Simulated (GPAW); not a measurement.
# MgSi (P2_1/m) in GPAW: band structure with r2SCAN

Aim: the band structure of MgSi with r2SCAN.

Program: GPAW 26.7.0. These are calculated values, not measurements. Logs are shortened: lines on timing, memory, paths and dates and some standing lists are left out, and cuts for length are marked. The log counts tension as positive stress, the text compression.

## (1) Starting point

It takes space group P2_1/m (No. 11, monoclinic). Conventional cell: a = 4.445 Å, b = 3.618 Å, c = 5.129 Å, α = 90.00°, β = 110.92°, γ = 90.00°. Si (site symmetry m) has 2 Si at 2.39 Å and 2 Mg at 2.70 to 2.74 Å as nearest neighbours. Mg (site symmetry m) is surrounded by 6 Si at 2.70 to 2.99 Å.

The cell comes from a database or a generator and needn't be the stable form of this composition.

## (2) Band structure, r2SCAN

Contents of run.py:

```python
from ase import Atoms
from ase.dft.bandgap import bandgap
from ase.io import write
from ase.units import GPa
from gpaw import GPAW, PW

atoms = Atoms(['Si', 'Si', 'Mg', 'Mg'],
              cell=[[4.44475, 0.0, 0.0],
                    [0.0, 3.617669, 0.0],
                    [-1.831498, 0.0, 4.791127]],
              scaled_positions=[[0.876538, 0.75, 0.846856],
                                [0.123462, 0.25, 0.153144],
                                [0.340578, 0.25, 0.716522],
                                [0.659422, 0.75, 0.283478]],
              pbc=True)

calc = GPAW(mode=PW(800),
            xc='MGGA_X_R2SCAN+MGGA_C_R2SCAN',
            kpts={'size': (4, 5, 4), 'gamma': True},
            occupations={'name': 'fermi-dirac', 'width': 0.05},
            nbands=26,
            convergence={'density': 1e-05, 'energy': 1e-05},
            maxiter=150,
            txt='gpaw.txt')
atoms.calc = calc
energy = atoms.get_potential_energy()
forces = atoms.get_forces()
stress = atoms.get_stress()
calc.write('gs.gpw')
write('result.traj', atoms)
print(f'Energy: {energy:.6f} eV')
print('Forces (eV/A):')
print(forces.round(4))
print('Stress (GPa):', (stress / GPa).round(3))
print('Fermi level:', round(calc.get_fermi_level(), 4), 'eV')
print(f'Gap: {bandgap(calc)[0]:.4f} eV, direct: {bandgap(calc, direct=True)[0]:.4f} eV')

path = atoms.cell.bandpath('GYHCEM1AXH1,MDZ,YD', npoints=100, eps=1e-4)
bs_calc = calc.fixed_density(kpts=path, symmetry='off', nbands=42,
                             convergence={'bands': 'CBM+6.0', 'eigenstates': 1e-6}, txt='bands.txt')
bs = bs_calc.band_structure()
bs.write('bs.json')
print(f'Gap on the path: {bandgap(bs_calc)[0]:.4f} eV')
```

Potentials or basis: GPAW PAW data sets (gpaw-data 1.2.1), pw.

Run with:

```sh
> OMP_NUM_THREADS=1 python run.py
```

gpaw.txt:

```text
__  _  _
 | _ |_)|_||  |
 |__||  | ||/\| - 26.7.0

Input parameters:
  mode=PW(ecut=800.0),
  convergence={'density': 1e-05, 'energy': 1e-05},
  kpts=MonkhorstPack(size=(4, 5, 4), gamma=True),
  maxiter=150,
  nbands=26,
  occupations=Occupations(name='fermi-dirac', width=0.05),
  xc=XC(name='MGGA_X_R2SCAN+MGGA_C_R2SCAN')

Diagonalizing LCAO Hamiltonian
Converting LCAO to pw mode

              Si

       Mg
              Mg

       Si

Atoms  # Å, Bohr magnetons
|   | symbol |        x |        y |        z |    initial magnetic moments |
|---|--------|----------|----------|----------|-----------------------------|
| 0 |     Si | 2.344977 | 2.713252 | 4.057395 | ( 0.0000,  0.0000,  0.0000) |
| 1 |     Si | 0.268275 | 0.904417 | 0.733732 | ( 0.0000,  0.0000,  0.0000) |
| 2 |     Mg | 0.201475 | 0.904417 | 3.432948 | ( 0.0000,  0.0000,  0.0000) |
| 3 |     Mg | 2.411777 | 2.713252 | 1.358179 | ( 0.0000,  0.0000,  0.0000) |

Unit cell  # Å
| periodic |         x |        y |        z |  lengths |     angles |
|----------|-----------|----------|----------|----------|------------|
|      yes |  4.444750 | 0.000000 | 0.000000 | 4.444750 |  90.000000 |
|      yes |  0.000000 | 3.617669 | 0.000000 | 3.617669 | 110.920292 |
|      yes | -1.831498 | 0.000000 | 4.791127 | 5.129258 |  90.000000 |

Number of symmetries: 2
Symmetry operations  # r_c * U_cc + t_c -> r_c
|   | kind |            matrix            |
|---|------|------------------------------|
| 0 |  E   |  1, 0, 0,  0, 1, 0,  0, 0, 1 |
| 1 |  i   | -1, 0, 0,  0,-1, 0,  0, 0,-1 |

BZ-sampling:
  Number of BZ points: 80
  Number of IBZ points: 42

  Monkhorst-Pack size: [4, 5, 4]
  Monkhorst-Pack shift: [0.125, 0.0, 0.125]

K-points  # in reciprocal-cell coordinates
|     |                                coordinates |     weight |
|-----|--------------------------------------------|------------|
|   0 | (  0.00000000,   0.00000000,   0.00000000) | 0.01250000 |
|   1 | (  0.00000000,   0.00000000,   0.25000000) | 0.02500000 |
|   2 | (  0.00000000,   0.00000000,   0.50000000) | 0.01250000 |
|   3 | (  0.00000000,   0.20000000,  -0.25000000) | 0.02500000 |
|   4 | (  0.00000000,   0.20000000,   0.00000000) | 0.02500000 |
|   5 | (  0.00000000,   0.20000000,   0.25000000) | 0.02500000 |
|   6 | (  0.00000000,   0.20000000,   0.50000000) | 0.02500000 |
|   7 | (  0.00000000,   0.40000000,  -0.25000000) | 0.02500000 |
|   8 | (  0.00000000,   0.40000000,   0.00000000) | 0.02500000 |
|   9 | (  0.00000000,   0.40000000,   0.25000000) | 0.02500000 |
| ... |                                            |            |
|  41 | (  0.50000000,   0.40000000,   0.50000000) | 0.02500000 |

Plane wave coefficients: 3986
Cutoff: 800.0 eV

Spin-components: 1 (collinear spins)
Bands:           26
Projectors:      20
Spin-degeneracy: 2
Datatype:        complex128

Parallelization:
  kpt:    1
  domain: 1
  band:   1

Density:
  Valence electrons: 28.0
  Components: 1
  Grid points: [30 24 35]
  Charge: 0.0  # |e|

Potential:
  Grid points: [30 24 35]

species:
  Si:
    name:    Silicon
    Z:       14.0
    valence: 4
    core:    10
    charge:  0.0  # [|e|]
    compensation charges:
      type: gauss
      rc: 0.33  # [Å]
      lmax: 2
    cutoffs:
      filter: 1.86  # [Å]
      core: 2.06  # [Å]
    projectors
    | kind |    occ | energy [eV] | rcut [Å] |
    |------|--------|-------------|----------|
    |   3s |  2.000 |     -10.812 |    1.058 |
    |   3p |  2.000 |      -4.081 |    1.058 |
    |    s |        |      16.399 |    1.058 |
    |    p |        |      23.130 |    1.058 |
    |    d |        |       0.000 |    1.058 |

    Using partial waves for Si as LCAO basis

  Mg:
    name:    Magnesium
    Z:       12.0
    valence: 10
    core:    2
    charge:  0.0  # [|e|]
    compensation charges:
      type: gauss
      rc: 0.33  # [Å]
      lmax: 2
    cutoffs:
      filter: 1.86  # [Å]
      core: 0.54  # [Å]
    projectors
    | kind |    occ | energy [eV] | rcut [Å] |
    |------|--------|-------------|----------|
    |   2s |  2.000 |     -79.840 |    1.090 |
    |   3s |  2.000 |      -4.705 |    1.090 |
    |   2p |  6.000 |     -46.613 |    1.085 |
    |   3p |  0.000 |      -1.330 |    1.085 |
    |    d |        |       0.000 |    1.037 |

    Using partial waves for Mg as LCAO basis

Reference energy: -26671.978278  # eV

eigensolver:
  PPCG
  Converge bands: occupied
  niter=2

density mixing:
  MSR1-Mixer
  Pratt-step length: 0.05
  Maximum mixing coefficient: 0.75
  Old densities: 10
  SVD Regularization: 0.005
  Good broyden scale: 1.0
  Trust region scale: 1.0
  Backstep threshold: 4.0
  History deletion threshold: 6.0
  Fourier metric: weight=20.0, sigma=0.015

occupation numbers:
  Fermi-Dirac:
    width: 0.0500  # eV

poisson solver:
  ecut: 6400.0  # eV

xc functional:
  name: MGGA_X_R2SCAN+MGGA_C_R2SCAN with 2 nearest neighbor stencil

convergence criteria:
- Maximum integral of absolute [dens]ity change: 1e-05 electrons / valence electron
- Maximum [total energy] change in last 3 cyles: 1e-05 eV / valence electron
- Maximum integral of absolute [eigenst]ate change: 4e-08 eV^2 / valence electron
maximum number of iterations: 150

SCF iterations
|iter     | |      energy | eigst |  dens |
|---------|-|-------------|-------|-------|
|iter:   1| |  -28.948426 | +0.30 |       |
|iter:   2| |  -25.941674 | -1.44 | -1.19 |
|iter:   3| |  -25.979559 | -1.44 | -1.19 |
|iter:   4| |  -25.782776 | -2.17 | -1.36 |
|iter:   5| |  -25.779165 | -3.20 | -2.04 |
|iter:   6| |  -25.779666 | -3.83 | -2.39 |
|iter:   7| |  -25.779975 | -4.51 | -2.88 |
|iter:   8| |  -25.780005 | -5.53 | -3.59 |
|iter:   9| |  -25.780010c| -5.98 | -4.05 |
|iter:  10| |  -25.780010c| -7.59c| -4.78 |
|iter:  11| |  -25.780010c| -8.09c| -5.43c|

Converged in 11 steps
Energy contributions relative to reference atoms: (reference = -26671.978278)

Energy contributions:
  Kinetic:          16.778359
  Coulomb:         -10.792601
  Zero:             -0.088891
  External:          0.000000
  Xc:              -31.672943
  Entropy:          -0.007869
  Spinorbit:         0.000000
  ----------------------------
  Free energy:     -25.783944
  Extrapolated:    -25.780010

dipole moment: (-0.000004, -0.000005, -0.000006)  # |e|*Ang

Fermi level: 5.497
Eigenvalues  # (at kpt = [0.000, 0.000, 0.000])
| band index |      eig [eV] | occ [0-2] |
|------------|---------------|-----------|
|          0 |       -74.049 |     2.000 |
|        ... |               |           |
|          6 |       -39.162 |     2.000 |
|          7 |       -39.151 |     2.000 |
|          8 |        -6.318 |     2.000 |
|          9 |         0.054 |     2.000 |
|         10 |         1.316 |     2.000 |
|         11 |         2.553 |     2.000 |
|         12 |         3.904 |     2.000 |
|         13 |         4.245 |     2.000 |
|         14 |         6.252 |     0.000 |
|         15 |         7.072 |     0.000 |
|         16 |         7.597 |     0.000 |
|         17 |        10.334 |     0.000 |
|         18 |        12.148 |     0.000 |
|         19 |        12.956 |     0.000 |
|         20 |        13.082 |     0.000 |
|         21 |        13.772 |     0.000 |
|        ... |               |           |
|         25 |        16.346 |     0.000 |

No gap
No difference between direct/indirect transitions

Forces  # eV/Ang
|        x |        y |        z |
|----------|----------|----------|
|  0.09903 |  0.00000 |  0.16429 |  # Si   0
| -0.09903 | -0.00000 | -0.16429 |  # Si   1
| -0.10382 | -0.00000 |  0.08396 |  # Mg   2
|  0.10382 |  0.00000 | -0.08396 |  # Mg   3

Stress tensor  # eV/Ang^3
|         x |         y |        z |
|-----------|-----------|----------|
|  0.007542 | -0.000000 | 0.008462 |
| -0.000000 |  0.003306 | 0.000000 |
|  0.008462 |  0.000000 | 0.001435 |

# Writing to gs.gpw (mode='')
```

Run time: 6.9 min. Hardware: 1 thread of AMD EPYC 7R43 (Zen 3), shared host; peak memory 0.72 GiB.

Results:

| Property | Result |
| --- | --- |
| Free energy | -25.7839 eV |
| Pressure | -0.7 GPa |
| Largest force | 0.192 eV/Å |
| Band gap along the path | none (metal or under the smearing width) |

Forces on the atoms (eV/Å):
```
Si   0.099  0.000  0.164
Si  -0.099  0.000 -0.164
Mg  -0.104  0.000  0.084
Mg   0.104  0.000 -0.084
```

Levels at the corners of the path, in eV from the Fermi level:
| point | band 10 | band 11 | band 12 | band 13 | band 14 | band 15 | band 16 | band 17 | band 18 | band 19 |
| --- | --- | --- | --- | --- | --- | --- | --- | --- | --- | --- |
| Γ | -5.44 | -4.18 | -2.94 | -1.59 | -1.25 | 0.75 | 1.57 | 2.10 | 4.84 | 6.65 |
| Y | -8.00 | -3.61 | -1.56 | -1.31 | -0.31 | 1.85 | 2.85 | 3.11 | 3.41 | 4.67 |
| H | -7.15 | -6.24 | -2.40 | -1.12 | -0.11 | 2.36 | 3.46 | 3.95 | 4.21 | 5.04 |
| C | -6.57 | -6.18 | -4.22 | -1.13 | 0.99 | 2.45 | 3.23 | 4.12 | 4.75 | 5.52 |
| E | -8.27 | -3.77 | -3.77 | -3.40 | -3.40 | -0.60 | -0.60 | 5.43 | 5.43 | 6.12 |
| M1 | -8.27 | -4.14 | -4.14 | -3.46 | -3.46 | 1.03 | 1.03 | 3.66 | 3.66 | 7.11 |
| A | -8.32 | -4.52 | -4.52 | -2.46 | -2.46 | 0.68 | 0.68 | 3.35 | 3.35 | 4.92 |
| X | -7.56 | -4.86 | -3.12 | -1.15 | -0.62 | 1.63 | 2.71 | 3.23 | 5.61 | 6.06 |
| H1 | -7.15 | -6.24 | -2.40 | -1.12 | -0.11 | 2.36 | 3.46 | 3.95 | 4.21 | 5.04 |
| M | -8.27 | -4.14 | -4.14 | -3.46 | -3.46 | 1.03 | 1.03 | 3.66 | 3.66 | 7.11 |
| D | -8.59 | -4.89 | -4.89 | -1.07 | -1.07 | 1.57 | 1.57 | 3.74 | 3.74 | 5.92 |
| Z | -9.01 | -2.83 | -2.83 | -0.72 | -0.72 | -0.13 | -0.13 | 2.13 | 2.13 | 3.59 |
| Y | -8.00 | -3.61 | -1.56 | -1.31 | -0.31 | 1.85 | 2.85 | 3.11 | 3.41 | 4.67 |
| D | -8.59 | -4.89 | -4.89 | -1.07 | -1.07 | 1.57 | 1.57 | 3.74 | 3.74 | 5.92 |

Caveat: the k mesh is coarse (spacing up to 0.38 Å⁻¹), so the values aren't converged; the PAW data sets were made with another functional, which shifts forces and pressure a little.
